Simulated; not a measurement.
Ge with Sn: from mixing energies to a miscibility estimate

Level of theory: DFT PBE, scalar-relativistic, plane waves, PAW. Run with 420 eV cutoff, 8×8×8 k-mesh, Gaussian smearing of 0.10 eV, no spin polarisation.

Reference structure (relaxed):

```
Ge
1.0
     0.00000    2.87982   -2.87982
    -5.75963    0.00000    0.00000
     2.87982    2.87982    5.75963
Ge
6
Direct
  0.33333 0.83333 0.66667
  0.00000 0.50000 0.00000
  0.66667 0.16667 0.33333
  0.50000 0.75000 0.00000
  0.16667 0.41667 0.33333
  0.83333 0.08333 0.66667
```

Sn takes some of the 6 Ge sites (atoms counted from 1 above); cell and atoms relax within the symmetry of each ordered start. Mixing energies are taken at zero smearing, per mixed site, over the two end members in this structure (Fd-3m (227); 23.88 and 36.90 Å³/atom), which needn't be the usual structure of either.

The lowest cell of each fraction:

| x(Sn) | sites with Sn | ΔH (meV/site) |
| --- | --- | --- |
| 0.167 | 4 | 24.9 |
| 0.333 | 5 6 | 33.7 |
| 0.500 | 1 2 3 | 28.4 |
| 0.833 | 1 2 4 5 6 | 20.1 |

Q: Read these as a regular solution, ΔH = Ω x(1 − x). What Ω does each fraction give, and does one Ω describe them?

A:
| x(Sn) | x(1 − x) | Ω (meV) | ideal entropy (k_B/site) |
| --- | --- | --- | --- |
| 0.167 | 0.1389 | 180 | 0.451 |
| 0.333 | 0.2222 | 151 | 0.637 |
| 0.500 | 0.2500 | 114 | 0.693 |
| 0.833 | 0.1389 | 145 | 0.451 |

A least-squares fit gives Ω = 139 meV. The values spread by 66 meV, so the parabola is a rough summary: ordered cells differ in their arrangement as well as their fraction, and the curve can be lopsided.

Q: What does that say about mixing at finite temperature?

A: Ω > 0 means a miscibility gap at low temperature. With ideal entropy the free energy Ωx(1 − x) + k_BT[x ln x + (1 − x) ln(1 − x)] loses its double well at T_c = Ω/2k_B = 800 K. At 1000 K the spinodal, x(1 − x) = k_BT/2Ω, has no solution, so the solution is stable at all fractions. The end members differ by 15.6 % in mean lattice spacing, so strain energy is a likely large part of Ω. The estimate takes small ordered cells for a random alloy and leaves out vibrations, short-range order, melting and other structures, so it gives a scale, not a phase diagram.

Cost: 8 runs of about 25 core-minutes in all, on Intel Xeon 6975P-C (Granite Rapids) (shared hosts).